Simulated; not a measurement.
# Could ZrB exist in this structure?

Plane-wave DFT with scalar-relativistic PAW potentials. The crystal relaxes under PBE to Fm-3m with a = 4.904 Å, 14.74 Å³/atom. No spin polarisation.

```
CELL_PARAMETERS angstrom
0.00000 2.45205 2.45205
2.45205 0.00000 2.45205
2.45205 2.45205 0.00000
ATOMIC_POSITIONS crystal
Zr 0.00000 0.00000 0.00000
B 0.50000 0.50000 0.50000
```

Q: Test it against the elements, against displacements at the zone centre and against strain.

A:
- Energy over the elements: -0.392 eV/atom (PBE, standard states in the same functional, gases uncorrected)
- Optical modes at Γ: all 3 real, at 427 cm⁻¹ (PBE, no gap at this level, so no LO-TO term)
- Least eigenvalue of the elastic tensor: 53 GPa (PBE, smearing 0.15 eV on a cell relaxed with it; where the run has no gap this value hangs on mesh and smearing)

It passes all three tests. So it is a local minimum against everything tried and bound against the elements. Modes at other wave vectors, other structures and decomposition into other compounds weren't tested here.

Cost: 5 timed runs behind this took 0.82 to 49 s of wall time each (median 11 s), on 1 to 8 threads of Intel Xeon Platinum 8488C (Sapphire Rapids), where recorded. Some hosts were shared, so the times are rough. The program was a development build.
